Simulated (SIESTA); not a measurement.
A run of SIESTA 5.4.2 is set up as follows.

Contents of run.py:

```python
from ase import Atoms
from ase.calculators.siesta import Siesta
from ase.units import Ry, GPa
from ase.calculators.mixing import SumCalculator
from dftd4.ase import DFTD4
from ase.eos import EquationOfState

atoms = Atoms(
    ['Nb'],
    cell=[
        [0.0, 2.115, 2.115],
        [2.115, 0.0, 2.115],
        [2.115, 2.115, 0.0],
    ],
    scaled_positions=[
        [0.0, 0.0, 0.0],
    ],
    pbc=True,
)

fdf = {
    'SCFMustConverge': False,
    'kgrid.MonkhorstPack': [' 11   0   0  0.5', '  0  11   0  0.5', '  0   0  11  0.5'],
    'OccupationFunction': 'FD',
    'ElectronicTemperature': '0.05 eV',
    'MaxSCFIterations': '120',
    'SCF.Mixer.Method': 'Pulay',
    'SCF.Mixer.Weight': '0.25',
    'SCF.Mixer.History': '8',
    'SCF.DM.Tolerance': '1.0e-06',
    'SCF.H.Tolerance': '1.0e-02 eV',
    'WriteForces': 'true',
    'Charge.Mulliken': 'end',
}
calc = Siesta(
    label="Nb",
    command="siesta < PREFIX.fdf > PREFIX.out",
    pseudo_path="pseudos",
    pseudo_qualifier="",
    xc=('GGA', 'PBEsol'),
    basis_set="SZ",
    mesh_cutoff=800 * Ry,
    energy_shift=0.005 * Ry,
    spin="non-polarized",
    fdf_arguments=fdf,
)
disp = DFTD4(method="PBEsol")
atoms.calc = SumCalculator([calc, disp])

cell0 = atoms.cell.copy()
volumes, energies = [], []
for x in [0.94, 0.96, 0.98, 1.0, 1.02, 1.04, 1.06]:
    atoms.set_cell(cell0 * x ** (1 / 3), scale_atoms=True)
    volumes.append(atoms.get_volume() / len(atoms))
    energies.append((calc.get_potential_energy(atoms, force_consistent=True) + disp.get_potential_energy(atoms)) / len(atoms))
    print(f"V = {volumes[-1]:.5f} A^3/atom   F = {energies[-1]:.6f} eV/atom", flush=True)
v0, e0, b0 = EquationOfState(volumes, energies, eos="birchmurnaghan").fit()
print(f"v0 = {v0:.4f} A^3/atom, e0 = {e0:.5f} eV/atom, B0 = {b0 / GPa:.1f} GPa")
```

Potentials or basis: SG15 1.2 (PBE files) or PseudoDojo by element, SZ (energy shift 0.005 Ry).

Command:

```sh
$ python run.py
```

Problem. Predict the equilibrium volume.

Solution. 17.07 Å³/atom (rough: see the caveat).

Problem. Estimate the bulk modulus.

Solution. 236 GPa (rough).

Energy against volume, from the lowest point:
```csv
volume (Å³/atom),energy (meV/atom)
17.786,0.00
18.165,25.66
18.543,60.03
18.922,102.25
19.300,151.34
19.679,206.50
20.057,267.14
```

Caveat: the basis has no polarisation orbitals; the minimum lies near or beyond the end of the volumes run; the potentials were made for another functional, which shifts forces and pressure; the basis of atomic orbitals isn't converged, which shifts pressures, moduli and gaps.

Time and hardware: the PBEsol+D4 equation of state behind this took 63 s (wall time) on one thread of Arm Neoverse V1. The host was shared, so the time is rough.
